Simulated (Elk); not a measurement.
K (Fm-3m): loss function against momentum transfer

```xyz
1
Lattice="0.0000 2.5240 2.5240 2.5240 0.0000 2.5240 2.5240 2.5240 0.0000" Properties=species:S:1:pos:R:3 pbc="T T T"
K     0.0000    0.0000    0.0000
```

Level of theory, where no other is named: PBEsol, all-electron APW+lo in Elk 11.2.3 with local patches, scalar-relativistic. k mesh 8×8×8, line width of 0.190 eV, RKmax 7.5. Cell and positions are as listed in the database, not relaxed. This phase needn't be the one found at ambient conditions.

Random-phase approximation with local fields up to 2.2 bohr⁻¹ and an energy cutoff (emaxrf) of 36 eV, q along [111], window to 25 eV, curves smoothed by a further Gaussian of 0.3 eV.

Problem. Where does the highest loss peak inside the window lie at each momentum transfer?

Solution. 

```json
{"q (Å⁻¹)": "0.269", "peak (eV)": "5.47", "height": "1.52"}
{"q (Å⁻¹)": "0.539", "peak (eV)": "4.96", "height": "1.14"}
{"q (Å⁻¹)": "0.808", "peak (eV)": "4.83", "height": "0.98"}
```

The highest peak can change from one feature to another as q grows.

Problem. Tabulate −Im 1/ε(q, E).

Solution. 

```csv
E (eV),q = 0.27,q = 0.54,q = 0.81
0.8,0.030,0.051,0.051
1.4,0.063,0.073,0.084
2.0,0.145,0.110,0.136
2.6,0.246,0.180,0.157
3.2,0.327,0.293,0.225
3.8,0.497,0.557,0.432
4.4,0.787,0.937,0.841
5.0,1.242,1.145,0.960
5.6,1.497,0.980,0.681
6.2,0.971,0.583,0.447
6.8,0.528,0.350,0.201
7.4,0.360,0.286,0.142
8.0,0.446,0.360,0.206
8.6,0.496,0.302,0.259
9.2,0.371,0.338,0.277
9.8,0.424,0.410,0.300
10.4,0.297,0.498,0.295
11.0,0.226,0.501,0.291
11.6,0.172,0.291,0.526
12.2,0.119,0.247,0.512
12.8,0.099,0.155,0.305
13.4,0.098,0.096,0.256
14.0,0.090,0.079,0.145
14.6,0.068,0.062,0.083
15.2,0.114,0.094,0.106
15.8,0.195,0.170,0.154
16.4,0.215,0.217,0.204
17.0,0.223,0.212,0.216
17.6,0.279,0.264,0.237
18.2,0.320,0.327,0.310
18.8,0.412,0.423,0.405
19.4,0.404,0.366,0.326
20.0,0.328,0.276,0.226
20.6,0.356,0.301,0.242
21.2,0.398,0.365,0.297
21.8,0.427,0.367,0.294
22.4,0.374,0.322,0.260
23.0,0.324,0.289,0.240
23.6,0.312,0.287,0.240
24.2,0.299,0.266,0.231
24.8,0.356,0.320,0.278
```

Limits of these numbers: coarse k mesh; this read-out of Elk was held against a second program or published values on a few crystals only; spectra summed at the mesh points alone; local fields cut at few waves; the k mesh is coarse, so small wiggles aren't features, and a higher peak can lie above the window.

Cost: 3 timed runs behind this took 63 to 66 s of wall time each, on one thread of Arm Neoverse V1. Launch command: `OMP_NUM_THREADS=1 elk`. The hosts were shared, so the times are rough.
